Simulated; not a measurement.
# Pb (Im-3m): a series of runs, part 2 of 2

Earlier steps stand in the parts before.

### Step 4. Relaxation of cell and atoms, PBEsol, target pressure 10 GPa, at which the enthalpy is minimised

File input.yaml:

```yaml
crystal:
  lattice:
    - [-1.9796595667, 1.9796595667, 1.9796595667]
    - [1.9796595667, -1.9796595667, 1.9796595667]
    - [1.9796595667, 1.9796595667, -1.9796595667]
  atoms:
    - { symbol: Pb, position: [0.0, 0.0, 0.0] }
kpoints:
  mp_grid: { grid: [9, 9, 9] }
scf:
  occupations: { method: fermi_dirac, width: 0.05 }
hamiltonian:
  xc: pbesol
  pseudopotentials: { kind: all_electron, lapw: { basis_error: 0.001 } }
output:
  forces: true
  stress: true
relax:
  f_tol: 0.005
  max_steps: 60
  cell: { p_target: 10 }
```

Potentials or basis: all-electron LAPW, scalar-relativistic.

Command:

```sh
$ dft run input.yaml --threads 1 --pin off --max-ram 3072MiB --backend cpu --events-out ev --progress --plain --runs-dir out
```

Log:

```text
Warning: RAYON_NUM_THREADS=1 ignored (pool sized by the plan → 1); use --threads N
The last accepted step is kept in <dir> (removed where the run ends without a failure and the disk answers)
LAPW: plane waves up to 6.795 Å⁻¹, error target 1.0e-3 eV per atom; small_component_spin mean_spin; Pb in spheres of 1.663 Å, 36 of its electrons in bands, Dirac shells [] (how accurate: hamiltonian.pseudopotentials.lapw.basis_error, Limitations)
Engine: dft, aarch64-unknown-linux-gnu
Pseudopotentials: kind: all_electron
Pseudopotential: Pb, LAPW, valence charge 36, lapw/all_electron/scalar/gaussian/Pb, Koelling and Harmon's equation, gaussian nucleus
Functional definition: PBEsol
  exchange = pbesol_x
  correlation = pbesol_c
Crystal: 1 atoms, lattice volume = 31.034 Å³
Basis set: ecut = 175.9082984384437 eV, 177 PW (Γ), exchange–correlation at level 2
Bands: 22, of which v1, the nominal top of the filled ones, is band 18 counted from 1 (17 counted from 0)
Symmetry: 48 space group operations
Space group: Im-3m (ITA 229), of the structure as read, at distance tolerance 3.1e-5 Å
k-points: 35 of 729
Non-local potential: Pb, projectors of the file, none
Initial density: superposition of atomic densities (chi_scale 0.1, normalization cell)
Initial wavefunctions: plane waves of lowest kinetic energy (no species holds an atomic orbital)
Functional: x = pbesol(κ = 0.804, μ = 0.12345679012345678), c = pbesol(β = 0.046)
iter 1 solved again at ethr=1.57e-5 eV; its pass at ethr=1.00e-1 eV (dr2=5.64e-3 eV) is discarded
SCF iter   1: F=—  HF=-567915.118621 eV  |F-HF|=—  |Δ(HF+E_count)|=         —  Δρ=4.60e-3  dr2=5.70e-3  ethr=1.57e-5  ⟨swp⟩=3.6  Hψ=5100  notcnv=0
preconditioner: auto → none  [insulator: Δε(μ)=0.243 eV  Ē_g=19.702 eV  σ=0.050 eV  W_gap=0.84  n_scr=12 (ndim 8)  ℏωp=24.9 eV  f_vac=0.000  D(μ)=0.50/eV (n_scr^D=0)  ε∞_Penn≈2.6]
SCF iter   2: F=—  HF=-567915.103991 eV  |F-HF|=—  |Δ(HF+E_count)|=   1.46e-2  Δρ=1.80e-3  dr2=7.91e-4  ethr=1.57e-5  ⟨swp⟩=2.0  Hψ=2281  notcnv=0
SCF iter   3: F=—  HF=-567915.103250 eV  |F-HF|=—  |Δ(HF+E_count)|=   7.42e-4  Δρ=7.18e-4  dr2=1.21e-4  ethr=2.20e-6  ⟨swp⟩=2.0  Hψ=2280  notcnv=0
iter 4 solved again at ethr=1.09e-8 eV; its pass at ethr=3.36e-7 eV (dr2=3.91e-6 eV) is discarded
SCF iter   4: F=—  HF=-567915.103183 eV  |F-HF|=—  |Δ(HF+E_count)|=   6.70e-5  Δρ=1.39e-4  dr2=3.92e-6  ethr=1.09e-8  ⟨swp⟩=2.0  Hψ=3860  notcnv=0
SCF iter   5: F=—  HF=-567915.103186 eV  |F-HF|=—  |Δ(HF+E_count)|=   2.91e-6  Δρ=2.49e-5  dr2=1.25e-7  ethr=1.09e-8  ⟨swp⟩=2.0  Hψ=2280  notcnv=0
SCF iter   6: F=-567915.103186 eV  HF=-567915.103186 eV  |F-HF|=1.16e-10  |Δ(HF+E_count)|=   1.55e-7  Δρ=4.70e-7  dr2=4.46e-11  ethr=3.47e-10  ⟨swp⟩=2.4  Hψ=2307  notcnv=0
SCF 1 converged in 6 iterations: F = -567915.103186 eV  dr2 = 4.46e-11
relax step   1: F+E_penalty+E_count = -567915.10318597 eV  Δ(F+E_penalty+E_count) = +0.000e0 eV  max|allowed force component| = 0.000e0 eV/Å  Δτ_max = 0.0000 Å  P = -1.950 GPa  Ω = 31.034 Å³  (6 SCF iters, accepted)
Crystal: 1 atoms, lattice volume = 26.713 Å³
Basis set: ecut = 194.4003256670091 eV, 177 PW (Γ), exchange–correlation at level 2
Initial density: handed on by an earlier stage of this run
Initial wavefunctions: those handed on with the density
iter 1 solved again at ethr=5.65e-7 eV; its pass at ethr=1.00e-1 eV (dr2=2.03e-4 eV) is discarded
SCF iter   1: F=—  HF=-567915.058607 eV  |F-HF|=—  |Δ(HF+E_count)|=         —  Δρ=8.69e-4  dr2=2.10e-4  ethr=5.65e-7  ⟨swp⟩=5.3  Hψ=4365  notcnv=0
preconditioner: auto → none  [insulator: Δε(μ)=0.239 eV  Ē_g=20.712 eV  σ=0.050 eV  W_gap=0.72  n_scr=12 (ndim 8)  ℏωp=26.9 eV  f_vac=0.000  D(μ)=0.41/eV (n_scr^D=0)  ε∞_Penn≈2.7]
SCF iter   2: F=—  HF=-567915.058611 eV  |F-HF|=—  |Δ(HF+E_count)|=   4.57e-6  Δρ=4.69e-4  dr2=6.23e-5  ethr=5.65e-7  ⟨swp⟩=2.0  Hψ=2277  notcnv=0
iter 3 solved again at ethr=5.01e-9 eV; its pass at ethr=1.73e-7 eV (dr2=1.80e-6 eV) is discarded
SCF iter   3: F=—  HF=-567915.058635 eV  |F-HF|=—  |Δ(HF+E_count)|=   2.37e-5  Δρ=8.11e-5  dr2=1.80e-6  ethr=5.01e-9  ⟨swp⟩=2.0  Hψ=3857  notcnv=0
SCF iter   4: F=-567915.058632 eV  HF=-567915.058632 eV  |F-HF|=1.94e-8  |Δ(HF+E_count)|=   3.47e-6  Δρ=7.08e-6  dr2=1.32e-8  ethr=5.01e-9  ⟨swp⟩=2.0  Hψ=2277  notcnv=0
SCF 2 converged in 4 iterations: F = -567915.058632 eV  dr2 = 1.32e-8
relax step   2: F+E_penalty+E_count = -567915.05863157 eV  Δ(F+E_penalty+E_count) = +4.455e-2 eV  max|allowed force component| = 0.000e0 eV/Å  Δτ_max = 0.0000 Å  P = +6.455 GPa  Ω = 26.713 Å³  (4 SCF iters, accepted)
Crystal: 1 atoms, lattice volume = 25.234 Å³
Basis set: ecut = 201.9233890715371 eV, 177 PW (Γ), exchange–correlation at level 2
iter 1 solved again at ethr=6.95e-8 eV; its pass at ethr=1.00e-1 eV (dr2=2.50e-5 eV) is discarded
SCF iter   1: F=—  HF=-567914.976375 eV  |F-HF|=—  |Δ(HF+E_count)|=         —  Δρ=3.31e-4  dr2=2.73e-5  ethr=6.95e-8  ⟨swp⟩=5.2  Hψ=4479  notcnv=0
preconditioner: auto → none  [insulator: Δε(μ)=0.233 eV  Ē_g=21.046 eV  σ=0.050 eV  W_gap=0.69  n_scr=12 (ndim 8)  ℏωp=27.7 eV  f_vac=0.000  D(μ)=0.40/eV (n_scr^D=0)  ε∞_Penn≈2.7]
SCF iter   2: F=—  HF=-567914.976374 eV  |F-HF|=—  |Δ(HF+E_count)|=   5.81e-7  Δρ=1.82e-4  dr2=8.48e-6  ethr=6.95e-8  ⟨swp⟩=2.0  Hψ=2272  notcnv=0
iter 3 solved again at ethr=9.57e-10 eV; its pass at ethr=2.36e-8 eV (dr2=3.45e-7 eV) is discarded
SCF iter   3: F=—  HF=-567914.976378 eV  |F-HF|=—  |Δ(HF+E_count)|=   3.63e-6  Δρ=3.72e-5  dr2=3.45e-7  ethr=9.57e-10  ⟨swp⟩=2.0  Hψ=3850  notcnv=0
[... 8 lines left out ...]
SCF iter   2: F=—  HF=-567915.006480 eV  |F-HF|=—  |Δ(HF+E_count)|=   3.81e-7  Δρ=5.21e-5  dr2=7.06e-7  ethr=1.94e-9  ⟨swp⟩=2.0  Hψ=2273  notcnv=0
iter 3 solved again at ethr=1.39e-10 eV; its pass at ethr=1.94e-9 eV (dr2=5.00e-8 eV) is discarded
SCF iter   3: F=—  HF=-567915.006480 eV  |F-HF|=—  |Δ(HF+E_count)|=   2.57e-7  Δρ=1.39e-5  dr2=5.00e-8  ethr=1.39e-10  ⟨swp⟩=2.0  Hψ=3850  notcnv=0
SCF iter   4: F=-567915.006480 eV  HF=-567915.006480 eV  |F-HF|=6.98e-10  |Δ(HF+E_count)|=   5.36e-9  Δρ=1.41e-6  dr2=5.16e-10  ethr=1.39e-10  ⟨swp⟩=2.0  Hψ=2272  notcnv=0
SCF 4 converged in 4 iterations: F = -567915.006480 eV  dr2 = 5.16e-10
relax step   4: F+E_penalty+E_count = -567915.00647990 eV  Δ(F+E_penalty+E_count) = -3.010e-2 eV  max|allowed force component| = 0.000e0 eV/Å  Δτ_max = 0.0000 Å  P = +9.891 GPa  Ω = 25.682 Å³  (4 SCF iters, accepted)
Crystal: 1 atoms, lattice volume = 25.654 Å³
Basis set: ecut = 199.71207743894647 eV, 177 PW (Γ), exchange–correlation at level 2
iter 1 solved again at ethr=1.43e-11 eV; its pass at ethr=1.00e-1 eV (dr2=5.15e-9 eV) is discarded
SCF iter   1: F=—  HF=-567915.004716 eV  |F-HF|=—  |Δ(HF+E_count)|=         —  Δρ=4.93e-6  dr2=5.90e-9  ethr=1.43e-11  ⟨swp⟩=6.1  Hψ=4517  notcnv=0
preconditioner: auto → none  [insulator: Δε(μ)=0.235 eV  Ē_g=20.954 eV  σ=0.050 eV  W_gap=0.70  n_scr=12 (ndim 8)  ℏωp=27.4 eV  f_vac=0.000  D(μ)=0.40/eV (n_scr^D=0)  ε∞_Penn≈2.7]
SCF iter   2: F=-567915.004716 eV  HF=-567915.004716 eV  |F-HF|=3.49e-10  |Δ(HF+E_count)|=   3.14e-9  Δρ=2.79e-6  dr2=2.01e-9  ethr=1.43e-11  ⟨swp⟩=2.0  Hψ=2272  notcnv=0
SCF 5 converged in 2 iterations: F = -567915.004716 eV  dr2 = 2.01e-9
relax step   5: F+E_penalty+E_count = -567915.00471639 eV  Δ(F+E_penalty+E_count) = +1.764e-3 eV  max|allowed force component| = 0.000e0 eV/Å  Δτ_max = 0.0000 Å  P = +9.997 GPa  Ω = 25.654 Å³  (2 SCF iters, accepted)
iter 1 solved again at ethr=3.24e-12 eV; its pass at ethr=1.00e-1 eV (dr2=1.17e-9 eV) is discarded
SCF iter   1: F=—  HF=-567915.004717 eV  |F-HF|=—  |Δ(HF+E_count)|=         —  Δρ=2.79e-6  dr2=2.01e-9  ethr=3.24e-12  ⟨swp⟩=6.5  Hψ=5458  notcnv=0  reapply=21
SCF iter   2: F=-567915.004717 eV  HF=-567915.004717 eV  |F-HF|=1.16e-10  |Δ(HF+E_count)|=   4.19e-9  Δρ=1.42e-6  dr2=5.22e-10  ethr=3.24e-12  ⟨swp⟩=2.0  Hψ=2272  notcnv=0
SCF 6 converged in 2 iterations: F = -567915.004717 eV  dr2 = 5.22e-10
relax step   6: F+E_penalty+E_count = -567915.00471690 eV  Δ(F+E_penalty+E_count) = -5.101e-7 eV  max|allowed force component| = 0.000e0 eV/Å  Δτ_max = 0.0000 Å  P = +9.997 GPa  Ω = 25.654 Å³  stress off target by 2.89e-3 GPa  SCF on the basis re-selected at this cell (its energy is not comparable with the rows above)  (2 SCF iters)
basis re-selected at this cell: Δ(F+E_penalty+E_count) = -5.101e-7 eV, ΔP = -0.000 GPa vs the last step (what re-selecting the basis moved, after the strain that the cell walked since its last selection, with what the two solves' SCF thresholds leave and, on support functions, any second-order correction that the steps lacked; it is no measure of the basis error at this ecutwfc). This SCF's stress stands 2.89e-3 GPa from its target on what of the cell is left free (relax.cell.stress_tol is 5.00e-2 GPa) and its largest allowed force component is 0.00e0 eV/Å (relax.f_tol is 5.00e-3 eV/Å): within both
SCF converged after 2 iterations
Free energy (F): -567915.004717 eV
Harris-Foulkes:  -567915.004717 eV  (|F-HF|=1.16e-10)
Internal energy: -567915.001214 eV  (E = F + TS)
E sigma→0 (E₀):  -567915.002965 eV
Entropy (-TS):   -0.003503 eV (-3.503 meV/atom)
Fermi energy:    19.038963 eV
--- Per-component energies (eV) ---
  E_band       = -2078.378767
  E_kinetic    = 654736.470369
  E_xc         = -10429.089395
  E_electrostatic = -1212222.382188  (all electrons and nuclei)
  E_smearing   = -0.003503  (= −TS)
  E_closure    = 0.000000  (closes the sum)
  E_atoms      = -567911.178656  (free atoms, spherical and without spin; not in F)
  Σ components = -567915.004717   (vs F -567915.004717, Δ=0.00e0)
  Basis errors (estimates in eV, not in F): energy 3.4e-4 per atom: plane waves 3.4e-4 (1.8e-4 summed), levels above the bands 7.6e-51, relativity 2.7e-8, radial functions 1.5e-6, core shells 4.9e-8; eigenvalues (radial functions only) 2.8e-5; not estimated: angular momenta, meshes, grids; target (lapw.basis_error) 1.0e-3; muffin-tin radii Pb 1.561 Å
--- Forces (eV/Å), atoms counted from 1 ---
  atom   1  Pb    -0.00000000     0.00000000    -0.00000000
  max |Σ_I F_I| component: 1.85e-32 eV/Å
--- Stress (GPa, compression-positive) ---
        9.997108       0.000000      -0.000000
        0.000000       9.997108       0.000000
       -0.000000       0.000000       9.997108
  P = ⅓ Tr σ = 9.9971 GPa (99.971 kbar)
--- Relaxed structure (5 steps of the walk, 5 accepted, 1 SCFs on fresh bases) ---
  F+E_penalty+E_count = -567915.00471690 eV   max|allowed force component| = 0.000e0 eV/Å   (the final SCF, on the basis selected at the relaxed cell)
  cell:  # Å, volume = 25.6540 Å³
    - [-1.857939261294686, 1.857939261294686, 1.857939261294686]
    - [1.857939261294686, -1.857939261294686, 1.857939261294686]
    - [1.857939261294686, 1.857939261294686, -1.857939261294686]
  atoms:
    - { symbol: Pb, position: [0.0, 0.0, 0.0] }
```

It took 13 s on 1 thread of Arm Neoverse V1, shared host; peak memory 0.24 GiB.

What came out:

```
Free energy                                            : -567915.0047 eV
Relaxed volume                                         : 25.65 Å³/atom
Relaxed cell                                           : a = 3.218 Å, b = 3.218 Å, c = 3.218 Å, α = 109.47°, β = 109.47°, γ = 109.47°
Space group after relaxing (to 0.05 Å)                 : Im-3m (No. 229)
Energy change on relaxing (the enthalpy is what falls) : +98.5 meV/atom
Ionic steps                                            : 6
Pressure after relaxing                                : 10.0 GPa
```

The path:
```
step  energy change (eV)  largest force (eV/Å)  volume (Å³)
   1              0.0000                0.0000        31.03
   2              0.0446                0.0000        26.71
   3              0.1268                0.0000        25.23
   4              0.0967                0.0000        25.68
   5              0.0985                0.0000        25.65
   6              0.0985                0.0000        25.65
```

Final structure:
```yaml
crystal:
  lattice:
    - [-1.85794, 1.85794, 1.85794]
    - [1.85794, -1.85794, 1.85794]
    - [1.85794, 1.85794, -1.85794]
  atoms:
    - { symbol: Pb, position: [0.00000, 0.00000, 0.00000] }
```

Caveat: the volume moved by over 15 %.

### Step 5. Summary

| cell | pressure (GPa) |
| --- | --- |
| relaxed | 0.0 |
| relaxed to 5 GPa | 5.0 |
| relaxed to 10 GPa | 10.0 |

Alike in all rows: task relaxation of cell and atoms; level PBEsol; potentials or basis all-electron LAPW, scalar-relativistic; no spin polarisation; k mesh 9 × 9 × 9; smearing fermi-dirac 0.05 eV; basis error allowed 0.001 eV/atom.

Caveats: the volume moved by over 15 % (some runs).

Compare energies only between runs with the same functional and basis.
